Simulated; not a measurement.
CaSi$_{2}$: a run of the program with trial settings.

```yaml
crystal:
  lattice:
    - [3.8500009506, 0.0, 0.0]
    - [-1.9250004753, 3.3341986279, 0.0]
    - [0.0, 0.0, 5.2]
  atoms:
    - { symbol: Ca, position: [0.0, 0.0, 0.0] }
    - { symbol: Si, position: [0.3333333333, 0.6666666667, 0.4] }
    - { symbol: Si, position: [0.6666666667, 0.3333333333, 0.6] }
  symmetry: { tolerance: 0.001 }
basis:
  ecutwfc: 420
kpoints:
  mp_grid: { grid: [3, 3, 2] }
hamiltonian:
  xc: pbe
scf:
  occupations: { method: gaussian, width: 0.1 }
output:
  forces: true
  stress: true
  eigenvalues: true
```

Command:

```bash
dft run input.yaml --threads 1 --pin off --max-ram 1331MiB --backend cpu --events-out ev --progress --plain --runs-dir out
```

Output, shortened (HF is the Harris–Foulkes energy, dr2 the density residual in eV):

```text
Pseudopotential: Ca, paw, valence charge 10, recommended cutoff 420 eV (normal)
Pseudopotential: Si, paw, valence charge 4, recommended cutoff 420 eV (normal)
Crystal: 3 atoms, lattice volume = 66.751 Å³
Basis set: ecut = 420 eV, 1301 PW (Γ), exchange–correlation on 54×54×72 points (8 copies of the dense FFT grid, shifted against one another)
Bands: 13, of which v1, the nominal top of the filled ones, is band 9 counted from 1 (8 counted from 0)
Symmetry: 12 space group operations
Space group: P-3m1 (ITA 164), of the structure as read, at distance tolerance 4.1e-3 Å
k-points: 6 of 18
Initial density: superposition of atomic densities, corrected by the library's trained network
SCF iter   1: HF=-3089.144331 eV  Δρ=1.37e-3  dr2=1.73e-3
SCF iter   2: HF=-3089.144382 eV  Δρ=6.50e-4  dr2=2.96e-4
SCF iter   3: HF=-3089.144507 eV  Δρ=2.00e-4  dr2=6.28e-5
SCF iter   4: HF=-3089.144483 eV  Δρ=6.94e-5  dr2=6.36e-6
SCF iter   5: HF=-3089.144483 eV  Δρ=3.02e-5  dr2=3.77e-7
SCF iter   6: F=-3089.144484 eV  HF=-3089.144484 eV  Δρ=6.51e-6  dr2=1.97e-8
SCF 1 converged in 6 iterations: F = -3089.144484 eV  dr2 = 1.97e-8
SCF converged after 6 iterations
Free energy (F): -3089.144484 eV
E sigma→0 (E₀):  -3089.138028 eV
Entropy (-TS):   -0.012912 eV (-4.304 meV/atom)
Fermi energy:    7.960896 eV
--- Forces (eV/Å), atoms counted from 1 ---
  atom   1  Ca    -0.00000000    -0.00000000     0.00000000
  atom   2  Si     0.00000000     0.00000000     1.01539593
  atom   3  Si    -0.00000000    -0.00000000    -1.01539593
--- Stress (GPa, compression-positive) ---
        1.980077       0.000000       0.000000
       -0.000000       1.980077      -0.000000
        0.000000      -0.000000      -5.720024
  P = ⅓ Tr σ = -0.5866 GPa (-5.866 kbar)
```

Settings here are deliberately varied, not converged.

Of two timed runs behind this (PBE single point; inputs of 3 atoms), the shorter needed 1.4 s of wall time and the longer 3.2 s, on one thread (processor not recorded). The program was a development build.
